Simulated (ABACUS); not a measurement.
**CaTl under changes of volume**

One of the cells (28.467 Å³/atom); the others are scaled copies at fixed shape and fractional positions:

```xyz
2
Lattice="3.8470 0.0000 0.0000 0.0000 3.8470 0.0000 0.0000 0.0000 3.8470" Properties=species:S:1:pos:R:3 pbc="T T T"
Tl    1.9235    1.9235    1.9235
Ca    0.0000    0.0000    0.0000
```

```yaml
Program: ABACUS 3.10.1
Functional: PBE
Potentials_or_basis: PseudoDojo NC SR 0.4.1 PBE standard
Cutoff: 925 eV
Density_cutoff: 3701 eV
Basis: plane waves
k_mesh: 7 × 7 × 7
Occupations: fermi-dirac, width 0.05 eV
Spin: no spin polarisation
```

```tsv
volume (Å³/atom)	energy over the lowest point (meV/atom)	pressure (GPa)
26.759	28.23	3.8
27.328	16.43	2.8
27.897	8.05	1.9
28.467	?	?
29.036	0.14	0.4
29.605	0.00	-0.2
30.175	1.99	-0.8
```

Problem. What does the run at 28.467 Å³/atom give?

Solution. Energy over the lowest point 2.72 meV/atom; pressure 1.1 GPa.

Worked out: A Birch-Murnaghan fit of order 3 (a polynomial in V^(-2/3)) to the other rows has its minimum at 29.36 Å³/atom with B0 = V·E''(V) = 33 GPa and B' = 5.0. It gives 2.73 meV/atom at 28.467 Å³/atom, against the run's 2.72, and -dE/dV = 1.1 GPa, against 1.1.

Energies are extrapolated to zero smearing.

Time and hardware: 7 timed runs behind this (PBE equation of state; inputs of 2 atoms) took 4 to 4.8 s of wall time each (median 4.2 s), on 4 MPI ranks of Intel Xeon Platinum 8488C (Sapphire Rapids). Launch command: `OMP_NUM_THREADS=1 mpirun -np 4 abacus > log`. The hosts were shared with other jobs, which can slow a run.
